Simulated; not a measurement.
The system is Mg3Fe.

```
CELL_PARAMETERS angstrom
2.93339 0.00000 0.00000
0.00000 4.66957 0.00000
0.00000 0.00000 5.14882
ATOMIC_POSITIONS crystal
Fe 0.00000 0.00000 0.15881
Mg 0.00000 0.50000 0.85784
Mg 0.50000 0.50000 0.32017
Mg 0.50000 0.00000 0.66317
```

The cell comes from a database or a generator and needn't be the stable form of this composition.

| Property | Result |
| --- | --- |
| Program | unnamed code |
| Task | relaxation of cell and atoms |
| Functional | PBE |
| Potentials or basis | built-in PAW |
| Cutoff | 420 eV (not typed: the program's choice for these potentials) |
| k mesh | 7 × 5 × 4 |
| Occupations | fermi-dirac, width 0.05 eV |
| Spin | collinear spin, ferromagnetic start |
| Starting moments | [3.0, 0.0, 0.0, 0.0] μB |
| Hubbard terms | Fe d U = 2 eV |

At the start: volume 17.63 Å³/atom.

Q: Where does the relaxation end?

A: It ends after 14 steps and the volume is 19.59 Å³/atom (+11.1 %); space group Pm (No. 6, to 0.05 Å); moment 2.81 μB per cell.

The path:
```tsv
step	energy change (eV)	largest force (eV/Å)	volume (Å³)
1	0.0000	0.3890	70.53
2	-0.1458	0.1122	78.61
3	-0.1476	0.0419	78.23
4	-0.1479	0.0032	78.27
5	-0.1492	0.0031	78.27
6	-0.1492	0.0009	78.34
7	-0.1492	0.0009	78.34
8	-0.1542	0.0166	78.34
9	-0.1553	0.0144	78.36
10	-0.1557	0.0095	78.38
11	-0.1559	0.0090	78.37
12	-0.1559	0.0098	78.37
13	-0.1559	0.0098	78.37
14	-0.1559	0.0098	78.37
```

Final structure:
```yaml
crystal:
  lattice:
    - [3.02361, 0.00000, -0.03532]
    - [0.00000, 4.88407, 0.00000]
    - [-0.06200, 0.00000, 5.30749]
  atoms:
    - { symbol: Fe, position: [0.99757, 0.00000, 0.16251] }
    - { symbol: Mg, position: [0.00212, 0.50000, 0.84853] }
    - { symbol: Mg, position: [0.50989, 0.50000, 0.32640] }
    - { symbol: Mg, position: [0.49043, 0.00000, 0.66256] }
```

Caveat: the magnetic or orbital state may not be the lowest; the plane-wave basis is chosen anew once the cell has moved, so the energies of steps on either side of that aren't comparable; the U is typed as a test and isn't derived for this compound.

Time and hardware: the PBE+U cell relaxation behind this (4 atoms in its input) needed 4.8 min on 2 threads of Arm Neoverse V1, with a peak memory of 1.1 GiB. Command: `dft run input.yaml --threads 2 --pin off --max-ram 5632MiB --backend cpu --events-out ev --progress --plain --runs-dir out`. The host was shared, so the time is rough. The program was a development build.
